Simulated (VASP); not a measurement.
**Sn2Pt: single point with PBE**

Crystal: Sn2Pt.

```
CELL_PARAMETERS angstrom
0.00000 3.21250 3.21250
3.21250 0.00000 3.21250
3.21250 3.21250 0.00000
ATOMIC_POSITIONS crystal
Sn 0.25000 0.25000 0.25000
Sn 0.75000 0.75000 0.75000
Pt 0.00000 0.00000 0.00000
```

* Program: VASP 6.6.1
* Task: single point
* Functional: PBE
* Potentials or basis: VASP PAW PBE potentials, release 64 (Sn_d, Pt)
* Cutoff: 520 eV
* k mesh: 4 × 4 × 4
* Occupations: gaussian, width 0.1 eV
* Spin: no spin polarisation
* Dipole correction: no
* Further INCAR settings: ALGO = Fast; EDIFF = 1e-06; NBANDS = 26

```json
{
  "Pressure": "6.3 GPa",
  "Band gap on the k mesh": "none (metal or under the smearing width)"
}
```

Levels at points of the mesh, in eV from the Fermi level:
```tsv
k point	band 16	band 17	band 18	band 19	band 20	band 21	band 22	band 23
(0.00, 0.00, 0.00)	-3.89	-3.00	2.23	2.23	2.23	2.58	2.58	2.58
(0.50, 0.00, 0.00)	-3.84	-3.84	-0.82	-0.82	0.64	0.82	2.61	2.61
(0.50, 0.50, 0.00)	-3.78	-3.76	-3.55	-3.55	-0.76	1.96	7.01	7.01
```

It took 12 s on 1 thread of Intel(R) Xeon(R) 6975P-C (Granite Rapids), on a shared host, peak memory 0.2 GiB.

Caveat: the k mesh is coarse (spacing up to 0.42 Å⁻¹), so the values aren't converged. The run has no spin-orbit coupling, so splittings on Pt are missing.
